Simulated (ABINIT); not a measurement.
Input of an ABINIT 10.8.3 (patched build) run:

The input run.abi:

```
ndtset 7
getwfk -1
scalecart1 3*0.9795861087
scalecart2 3*0.9864848297
scalecart3 3*0.9932883884
scalecart4 3*1.0000000000
scalecart5 3*1.0066227096
scalecart6 3*1.0131594038
scalecart7 3*1.0196128224

pp_dirpath "./"
pseudos "Sn.GGA_PBE-JTH.xml"

acell 3*1.0 Angstrom
rprim
     0.0000000000     3.2333428000     3.2333428000
     3.2333428000     0.0000000000     3.2333428000
     3.2333428000     3.2333428000     0.0000000000
ntypat 1
znucl 50
natom 2
typat 1 1
xred
     0.7500000000     0.7500000000     0.7500000000
     0.5000000000     0.5000000000     0.5000000000

ecut 15.0
pawecutdg 30.0

kptopt 1
ngkpt 7 7 7
nshiftk 1
shiftk 0.0 0.0 0.0

ixc 27

nband 18
occopt 3
tsmear 0.05 eV

nstep 100
tolvrs 1.0e-9

iomode 3
prtwf 1
prtden 0
prteig 0
prtebands 0
```

Potentials or basis: JTH PAW PBE v2.0.

Command:

```bash
$ abinit run.abi > log 2>&1
```

Q: What does it give for the bulk modulus?

A: 32 GPa (rough).

Q: Estimate the equilibrium volume.

A: 38.19 Å³/atom (rough: see the caveat).

Energy against volume, from the lowest point:
| volume (Å³/atom) | energy (meV/atom) |
| --- | --- |
| 31.775 | 133.51 |
| 32.451 | 99.26 |
| 33.127 | 70.46 |
| 33.803 | 46.59 |
| 34.479 | 27.09 |
| 35.155 | 11.70 |
| 35.831 | 0.00 |

Caveat: the cutoff is too short for stress, so the log's stress isn't used; pressures at fixed basis lie under the slope of the energies; the minimum lies near or beyond the end of the volumes run; the PAW data sets were made with another functional, which shifts forces and pressure a little.

The HCTH407 equation of state behind this (2 atoms in its input) needed 2.3 min of wall time on one thread of Arm Neoverse V1. The host was shared with other jobs.
